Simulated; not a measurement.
Geometry optimisation: input, command and trajectory.

```yaml
crystal:
  lattice:
    - [3.9015, -2.3065, 0.0]
    - [3.9015, 2.3065, 0.0]
    - [0.0, 0.0, 4.129]
  atoms:
    - { symbol: B, position: [0.996, 0.6748, 0.5665] }
    - { symbol: B, position: [0.004, 0.3252, 0.0665] }
    - { symbol: B, position: [0.6748, 0.996, 0.0665] }
    - { symbol: B, position: [0.3252, 0.004, 0.5665] }
    - { symbol: O, position: [0.2475, 0.7525, 0.5] }
    - { symbol: O, position: [0.7525, 0.2475, 0.0] }
    - { symbol: O, position: [0.0787, 0.3391, 0.4198] }
    - { symbol: O, position: [0.9213, 0.6609, 0.9198] }
    - { symbol: O, position: [0.3391, 0.0787, 0.9198] }
    - { symbol: O, position: [0.6609, 0.9213, 0.4198] }
basis:
  ecutwfc: 500
kpoints:
  mp_grid: { grid: [6, 6, 6] }
hamiltonian:
  xc: r2scan
scf:
  occupations: { method: gaussian, width: 0.02 }
output:
  forces: true
  stress: true
  eigenvalues: true
  write_density: true
  write_potential: true
  elf: true
  volumetric_format: npy
relax:
  adjacent_minimum: "off"
  f_tol: 0.01
  max_steps: 40
```

```bash
dft run input.yaml --threads 2 --pin off --max-ram 5120MiB --backend cpu --events-out ev --progress --plain --runs-dir out
```

Method: DFT r2SCAN, scalar-relativistic, plane waves, PAW.

Of 5 frames 5 are shown, positions in Å and forces in eV/Å; the SCF threshold varies from step to step.

```xyz
10
Lattice="3.9015 -2.3065 0.0000 3.9015 2.3065 0.0000 0.0000 0.0000 4.1290" Properties=species:S:1:pos:R:3:forces:R:3 pbc="T T T" step=1 free_energy_over_end_meV_per_atom=0.65
B     6.5186   -0.7408    2.3391   -0.2021    0.0976    0.2043
B     1.2844    0.7408    0.2746    0.2021   -0.0976    0.2043
B     6.5186    0.7408    0.2746   -0.2021   -0.0976    0.2043
B     1.2844   -0.7408    2.3391    0.2021    0.0976    0.2043
O     3.9015    1.1648    2.0645    0.0000   -0.0123   -0.0361
O     3.9015   -1.1648    0.0000    0.0000    0.0123   -0.0361
O     1.6300    0.6006    1.7334   -0.1109   -0.0137   -0.1863
O     6.1730   -0.6006    3.7979    0.1109    0.0137   -0.1863
O     1.6300   -0.6006    3.7979   -0.1109    0.0137   -0.1863
O     6.1730    0.6006    1.7334    0.1109   -0.0137   -0.1863
10
Lattice="3.9015 -2.3065 0.0000 3.9015 2.3065 0.0000 0.0000 0.0000 4.1290" Properties=species:S:1:pos:R:3:forces:R:3 pbc="T T T" step=2 free_energy_over_end_meV_per_atom=0.29
B     6.5164   -0.7385    2.3401   -0.0815    0.0612    0.1533
B     1.2866    0.7385    0.2756    0.0815   -0.0612    0.1533
B     6.5164    0.7385    0.2756   -0.0815   -0.0612    0.1533
B     1.2866   -0.7385    2.3401    0.0815    0.0612    0.1533
O     3.9015    1.1682    2.0649    0.0000   -0.0173   -0.0350
O     3.9015   -1.1682    0.0004    0.0000    0.0173   -0.0350
O     1.6291    0.6019    1.7321   -0.0526   -0.0111   -0.1357
O     6.1739   -0.6019    3.7966    0.0526    0.0111   -0.1357
O     1.6291   -0.6019    3.7966   -0.0526    0.0111   -0.1357
O     6.1739    0.6019    1.7321    0.0526   -0.0111   -0.1357
10
Lattice="3.9015 -2.3065 0.0000 3.9015 2.3065 0.0000 0.0000 0.0000 4.1290" Properties=species:S:1:pos:R:3:forces:R:3 pbc="T T T" step=3 free_energy_over_end_meV_per_atom=0.04
B     6.5147   -0.7351    2.3427    0.0177    0.0134    0.0466
B     1.2883    0.7351    0.2782   -0.0177   -0.0134    0.0466
B     6.5147    0.7351    0.2782    0.0177   -0.0134    0.0466
B     1.2883   -0.7351    2.3427   -0.0177    0.0134    0.0466
O     3.9015    1.1727    2.0660    0.0000   -0.0263   -0.0375
O     3.9015   -1.1727    0.0015    0.0000    0.0263   -0.0375
O     1.6290    0.6030    1.7289    0.0158   -0.0092   -0.0274
O     6.1740   -0.6030    3.7934   -0.0158    0.0092   -0.0274
O     1.6290   -0.6030    3.7934    0.0158    0.0092   -0.0274
O     6.1740    0.6030    1.7289   -0.0158   -0.0092   -0.0274
10
Lattice="3.9015 -2.3065 0.0000 3.9015 2.3065 0.0000 0.0000 0.0000 4.1290" Properties=species:S:1:pos:R:3:forces:R:3 pbc="T T T" step=4 free_energy_over_end_meV_per_atom=0.01
B     6.5154   -0.7355    2.3448    0.0198    0.0050   -0.0032
B     1.2876    0.7355    0.2803   -0.0198   -0.0050   -0.0032
B     6.5154    0.7355    0.2803    0.0198   -0.0050   -0.0032
B     1.2876   -0.7355    2.3448   -0.0198    0.0050   -0.0032
O     3.9015    1.1710    2.0610    0.0000    0.0038    0.0312
O     3.9015   -1.1710   -0.0035    0.0000   -0.0038    0.0312
O     1.6287    0.6025    1.7293    0.0018    0.0026   -0.0124
O     6.1743   -0.6025    3.7938   -0.0018   -0.0026   -0.0124
O     1.6287   -0.6025    3.7938    0.0018   -0.0026   -0.0124
O     6.1743    0.6025    1.7293   -0.0018    0.0026   -0.0124
10
Lattice="3.9015 -2.3065 0.0000 3.9015 2.3065 0.0000 0.0000 0.0000 4.1290" Properties=species:S:1:pos:R:3:forces:R:3 pbc="T T T" step=5 free_energy_over_end_meV_per_atom=0.00
B     6.5155   -0.7349    2.3445    0.0002    0.0011   -0.0003
B     1.2875    0.7349    0.2800   -0.0002   -0.0011   -0.0003
B     6.5155    0.7349    0.2800    0.0002   -0.0011   -0.0003
B     1.2875   -0.7349    2.3445   -0.0002    0.0011   -0.0003
O     3.9015    1.1714    2.0638    0.0000   -0.0002    0.0004
O     3.9015   -1.1714   -0.0007    0.0000    0.0002    0.0004
O     1.6297    0.6022    1.7283    0.0008   -0.0007    0.0001
O     6.1733   -0.6022    3.7928   -0.0008    0.0007    0.0001
O     1.6297   -0.6022    3.7928    0.0008    0.0007    0.0001
O     6.1733    0.6022    1.7283   -0.0008   -0.0007    0.0001
```

It took 2.1 min on 2 threads of Intel(R) Xeon(R) Processor @ 2.50GHz (Skylake/Cascade Lake), with other jobs on the host, peak memory 0.63 GiB.